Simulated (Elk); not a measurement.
Input of an Elk 11.2.3 (patched build) run:

elk.in

```
tasks
  0
  15
  16
  33
  43
  53
  73

xctype
  3

rgkmax
  8.0

gmaxvr
  14.0

lmaxapw
  9

lmaxo
  8

nrmtscf
  1.5

nempty
  12

epspot
  1e-06

epsengy
  1e-05

maxscl
  120

stype
  0

swidth
  0.001837466

spinpol
  .true.

reducebf
  0.5

plot3d
  0 0 0
  1 0 0
  0 1 0
  0 0 1
  15 15 15

tshift
  .false.

sppath
  './'

avec
  0.00000000000 3.95200221573 3.95200221573
  3.95200221573 0.00000000000 3.95200221573
  3.95200221573 3.95200221573 0.00000000000

atoms
  2
  'Ni.in'
  1
  0.0000000000 0.0000000000 0.0000000000   0.000 0.000 1.000
  'O.in'
  1
  0.5000000000 0.5000000000 0.5000000000   0.000 0.000 0.000

ngridk
  8 8 8
```

Contents of Ni.in:

```
 'Ni'                                       : spsymb
 'nickel'                                   : spname
  -28.0000                                  : spzn
   106991.5231                              : spmass
  0.377964E-06    2.1500    41.5377    500    : rminsp, rmt, rmaxsp, nrmt
  10                                        : nstsp
   1   0   1   2.00000  T                   : nsp, lsp, ksp, occsp, spcore
   2   0   1   2.00000  T
   2   1   1   2.00000  T
   2   1   2   4.00000  T
   3   0   1   2.00000  T
   3   1   1   2.00000  F
   3   1   2   4.00000  F
   3   2   2   4.00000  F
   3   2   3   4.00000  F
   4   0   1   2.00000  F
   1                                        : apword
    0.1500   0  F                           : apwe0, apwdm, apwve
   0                                        : nlx
   5                                        : nlorb
   0   2                                    : lorbl, lorbord
    0.1500   0  F                           : lorbe0, lorbdm, lorbve
    0.1500   1  F
   1   2                                    : lorbl, lorbord
    0.1500   0  F                           : lorbe0, lorbdm, lorbve
    0.1500   1  F
   2   2                                    : lorbl, lorbord
    0.1500   0  F                           : lorbe0, lorbdm, lorbve
    0.1500   1  F
   1   2                                    : lorbl, lorbord
    0.1500   0  F                           : lorbe0, lorbdm, lorbve
   -2.5905   0  T
   2   2                                    : lorbl, lorbord
    0.1500   0  F                           : lorbe0, lorbdm, lorbve
   -0.3317   0  T
```

O.in

```
 'O'                                        : spsymb
 'oxygen'                                   : spname
  -8.00000                                  : spzn
   29165.12205                              : spmass
  0.707107E-06    1.6100    30.4661    300    : rminsp, rmt, rmaxsp, nrmt
   4                                        : nstsp
   1   0   1   2.00000  T                   : nsp, lsp, ksp, occsp, spcore
   2   0   1   2.00000  F
   2   1   1   2.00000  F
   2   1   2   2.00000  F
   1                                        : apword
    0.1500   0  F                           : apwe0, apwdm, apwve
   0                                        : nlx
   3                                        : nlorb
   0   2                                    : lorbl, lorbord
    0.1500   0  F                           : lorbe0, lorbdm, lorbve
    0.1500   1  F
   1   2                                    : lorbl, lorbord
    0.1500   0  F                           : lorbe0, lorbdm, lorbve
    0.1500   1  F
   0   2                                    : lorbl, lorbord
    0.1500   0  F                           : lorbe0, lorbdm, lorbve
   -0.8727   0  T
```

Potentials or basis: APW+lo.

The run is started by

```sh
$ OMP_NUM_THREADS=4 elk
```

Predict the band gap on the k mesh.

none (metal or under the smearing width).

Estimate the density of states at the Fermi level.

0.91 states/eV per cell.

Caveat: no other magnetic states were tried; the moments came out against the seed fields; their overall sign has no meaning; a cell with one magnetic atom can't hold antiferromagnetic order, which such compounds often take; semilocal functionals often make such compounds metallic where correlation or magnetic order opens a gap, which also shifts bond lengths; some core charge leaks from the spheres.

**Experimental background.**

From “Local correlations, non-local screening, multiplets, and band formation in NiO”, 2012, arxiv:1210.6675, for a bulk crystal of NiO: band gap 4.3 eV.

A measured gap of NiO is 4.3 eV (quoted in “Local correlations, non-local screening, multiplets, and band formation in NiO”, 2012, arxiv:1210.6675); the calculated 0.00 eV misses it by -4.30 eV. So large a miss can be the level of theory's own, or it may mean another phase, state or a wrong row. The value is that of LDA on a finite k mesh, which can miss the band edges, without temperature or zero-point motion. Semilocal functionals fall short of measured gaps as a rule. The run's magnetic order (collinear spin, ferromagnetic start) needn't be the measured crystal's.

The Elk run behind this (2 atoms in its input) took 2.4 min of wall time on 4 threads of Arm Neoverse N1. The host was shared with other jobs.
